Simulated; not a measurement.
Electrostatic potentials at the Zn nuclei in Zn3P2O8

Cell: a computed structure from the Materials Project (it need not be an observed phase), atoms as given.

Space group P2_1/c (No. 14); a = 5.0371, b = 8.4390, c = 8.6427 Å, β = 119.85°.

| site | Wyckoff | site symmetry | x | y | z |
| --- | --- | --- | --- | --- | --- |
| Zn1 | 4e | 1 | 0.9553 | 0.8621 | 0.3799 |
| Zn5 | 2a | -1 | 0.0000 | 0.5000 | 0.5000 |
| P | 4e | 1 | 0.6639 | 0.1911 | 0.1964 |
| O11 | 4e | 1 | 0.8170 | 0.3567 | 0.2522 |
| O15 | 4e | 1 | 0.8068 | 0.0801 | 0.3597 |
| O19 | 4e | 1 | 0.3181 | 0.1980 | 0.1271 |
| O21 | 4e | 1 | 0.7256 | 0.3693 | 0.5512 |

One atom of each set is listed.

Computed with an electronic-structure code: DFT, r2SCAN, plane waves and PAW, scalar-relativistic, 500 eV cutoff, Γ-centred 5×3×3 k-points, Fermi–Dirac smearing 0.02 eV.

The potential at a nucleus is that of all electrons and the other nuclei. A higher potential binds the core electrons more strongly, so differences between sites of one element are the initial-state part of core-level shifts.

(1) Rank the Zn sites by the potential at the nucleus, lowest first, and give each against the lowest.
A. Zn1: 5 O at 1.93–2.41 Å
B. Zn5: 6 O at 1.98–2.22 Å

Results:

(1) B (0.00 V), A (0.16 V).

The run behind this (26 atoms in its input) took 99 s of wall time on one thread of Intel Xeon Platinum 8488C (Sapphire Rapids). Launch command: `dft run input.yaml --threads 1 --pin off --max-ram 2560MiB --backend cpu --events-out ev --progress --plain --runs-dir out`. The host was shared, and the program was a development build.
